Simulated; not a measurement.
**Point defect: Bi on an In site in InP**

Theory: DFT PBE, scalar-relativistic, plane waves, PAW. Run with 420 eV cutoff, 2×2×2 k-mesh, Gaussian smearing of 0.01 eV, collinear spin in charge +1 alone.

Host crystal, relaxed:

```xyz
4
Lattice="4.2075 0.0000 0.0000 -2.1037 3.6438 0.0000 0.0000 0.0000 6.9021" Properties=species:S:1:pos:R:3 pbc="T T T"
In    2.1037    1.2146    3.4517
In    0.0000    2.4292    0.0007
P     2.1037    1.2146    6.0387
P     0.0000    2.4292    2.5876
```

Supercell of 48 atoms, rows in host cell vectors: 0 -2 -1; -2 0 -1; 2 2 -1. Atoms relax at the host's cell, keeping the symmetry that the supercell leaves at the site. The cell is small, so energies carry finite-size errors of tenths of an eV. The host's Kohn–Sham gap is 0.50 eV.

Spin-orbit coupling is left out, which matters for the bands and energies of heavy elements.

Defect: Bi on an In site, charge 0.

Command:

```bash
dft run input.yaml --threads 4 --pin off --max-ram 8192MiB --backend cpu --events-out ev --progress --plain --runs-dir out
```

The input:

```yaml
crystal:
  lattice:
    - [4.2074731184, -7.2875572126, -6.9021159884]
    - [-8.4149462368, 0.0, -6.9021159884]
    - [4.2074731184, 7.2875572126, -6.9021159884]
  atoms:
    - { symbol: Bi, position: [0.666633329, 0.4999666623, 0.3332999957] }
    - { symbol: In, position: [0.3332999957, 0.166633329, 0.9999666623] }
    - { symbol: In, position: [0.9999666623, 0.3332999957, 0.166633329] }
    - { symbol: In, position: [0.4999666623, 0.8332999957, 0.166633329] }
    - { symbol: In, position: [0.4999666623, 0.3332999957, 0.666633329] }
    - { symbol: In, position: [0.166633329, 0.9999666623, 0.3332999957] }
    - { symbol: In, position: [0.8332999957, 0.666633329, 0.9999666623] }
    - { symbol: In, position: [0.166633329, 0.4999666623, 0.8332999957] }
    - { symbol: In, position: [0.8332999957, 0.166633329, 0.4999666623] }
    - { symbol: In, position: [0.666633329, 0.9999666623, 0.8332999957] }
    - { symbol: In, position: [0.3332999957, 0.666633329, 0.4999666623] }
    - { symbol: In, position: [0.9999666623, 0.8332999957, 0.666633329] }
    - { symbol: In, position: [0.666633329, 0.8332999957, 0.4999666623] }
    - { symbol: In, position: [0.3332999957, 0.4999666623, 0.166633329] }
    - { symbol: In, position: [0.9999666623, 0.666633329, 0.3332999957] }
    - { symbol: In, position: [0.4999666623, 0.166633329, 0.3332999957] }
    - { symbol: In, position: [0.4999666623, 0.666633329, 0.8332999957] }
    - { symbol: In, position: [0.166633329, 0.3332999957, 0.4999666623] }
    - { symbol: In, position: [0.8332999957, 0.9999666623, 0.166633329] }
    - { symbol: In, position: [0.166633329, 0.8332999957, 0.9999666623] }
    - { symbol: In, position: [0.8332999957, 0.4999666623, 0.666633329] }
    - { symbol: In, position: [0.666633329, 0.3332999957, 0.9999666623] }
    - { symbol: In, position: [0.3332999957, 0.9999666623, 0.666633329] }
    - { symbol: In, position: [0.9999666623, 0.166633329, 0.8332999957] }
    - { symbol: P, position: [0.541699671, 0.3750330043, 0.2083663377] }
    - { symbol: P, position: [0.2083663377, 0.041699671, 0.8750330043] }
    - { symbol: P, position: [0.8750330043, 0.2083663377, 0.041699671] }
    - { symbol: P, position: [0.3750330043, 0.7083663377, 0.041699671] }
    - { symbol: P, position: [0.3750330043, 0.2083663377, 0.541699671] }
    - { symbol: P, position: [0.041699671, 0.8750330043, 0.2083663377] }
    - { symbol: P, position: [0.7083663377, 0.541699671, 0.8750330043] }
    - { symbol: P, position: [0.041699671, 0.3750330043, 0.7083663377] }
    - { symbol: P, position: [0.7083663377, 0.041699671, 0.3750330043] }
    - { symbol: P, position: [0.541699671, 0.8750330043, 0.7083663377] }
    - { symbol: P, position: [0.2083663377, 0.541699671, 0.3750330043] }
    - { symbol: P, position: [0.8750330043, 0.7083663377, 0.541699671] }
    - { symbol: P, position: [0.541699671, 0.7083663377, 0.3750330043] }
    - { symbol: P, position: [0.2083663377, 0.3750330043, 0.041699671] }
    - { symbol: P, position: [0.8750330043, 0.541699671, 0.2083663377] }
    - { symbol: P, position: [0.3750330043, 0.041699671, 0.2083663377] }
    - { symbol: P, position: [0.3750330043, 0.541699671, 0.7083663377] }
    - { symbol: P, position: [0.041699671, 0.2083663377, 0.3750330043] }
    - { symbol: P, position: [0.7083663377, 0.8750330043, 0.041699671] }
    - { symbol: P, position: [0.041699671, 0.7083663377, 0.8750330043] }
    - { symbol: P, position: [0.7083663377, 0.3750330043, 0.541699671] }
    - { symbol: P, position: [0.541699671, 0.2083663377, 0.8750330043] }
    - { symbol: P, position: [0.2083663377, 0.8750330043, 0.541699671] }
    - { symbol: P, position: [0.8750330043, 0.041699671, 0.7083663377] }
  host:
    lattice:
      - [4.2074731184, 0.0, 0.0]
      - [-2.1037365592, 3.6437786063, 0.0]
      - [0.0, 0.0, 6.9021159884]
    atoms:
      - { symbol: In, position: [0.6666666667, 0.3333333333, 0.500100013] }
      - { symbol: In, position: [0.3333333333, 0.6666666667, 0.000100013] }
      - { symbol: P, position: [0.6666666667, 0.3333333333, 0.874900987] }
      - { symbol: P, position: [0.3333333333, 0.6666666667, 0.374900987] }
basis:
  ecutwfc: 420
  xc_grid: 2
kpoints:
  mp_grid: { grid: [2, 2, 2], shift: [0.0, 0.0, 0.0] }
hamiltonian:
  xc: pbe
scf:
  occupations: { method: gaussian, width: 0.01 }
output:
  forces: true
  stress: false
  eigenvalues: true
  charged_corrections:
    defect_position: [0.66663333, 0.49996666, 0.3333]
    epsilon: [[13.9055, 0.0, 0.0], [0.0, 13.9055, 0.0], [0.0, 0.0, 14.9017]]
relax:
  adjacent_minimum: "off"
  f_tol: 0.025
  max_steps: 45
```

From the output:

```
Warning: RAYON_NUM_THREADS=4 ignored (pool sized by the plan → 4); use --threads N
Crystal: 48 atoms, lattice volume = 1269.804 Å³
Basis set: ecut = 420 eV, 24815 PW (Γ), exchange–correlation on 150×150×150 points (8 copies of the dense FFT grid, shifted against one another)
Bands: 265, of which v1, the nominal top of the filled ones, is band 217 counted from 1 (216 counted from 0)
Symmetry: 3 space group operations
Space group: R3 (ITA 146), of the structure as read, at distance tolerance 1.1e-4 Å
k-points: 4 of 8
relax step   1: F+E_penalty+E_count = -159292.47227817 eV  Δ(F+E_penalty+E_count) = +0.000e0 eV  max|allowed force component| = 1.664e0 eV/Å  Δτ_max = 0.0000 Å
relax step   2: F+E_penalty+E_count = -159293.05556801 eV  Δ(F+E_penalty+E_count) = -5.833e-1 eV  max|allowed force component| = 1.428e-1 eV/Å  Δτ_max = 0.1949 Å
relax step   3: F+E_penalty+E_count = -159293.00573520 eV  Δ(F+E_penalty+E_count) = +4.983e-2 eV  max|allowed force component| = 3.467e-1 eV/Å  Δτ_max = 0.0605 Å
relax step   4: F+E_penalty+E_count = -159293.06684452 eV  Δ(F+E_penalty+E_count) = -1.128e-2 eV  max|allowed force component| = 2.290e-2 eV/Å  Δτ_max = 0.0265 Å
SCF converged after 7 iterations
Free energy (F): -159293.066845 eV
E sigma→0 (E₀):  -159293.066845 eV
Fermi energy:    7.077577 eV
```

The relaxation gained 0.59 eV in 4 steps. The run took 3.2 min on 4 threads of Arm Neoverse V2 (shared host), peak memory 6.2 GiB.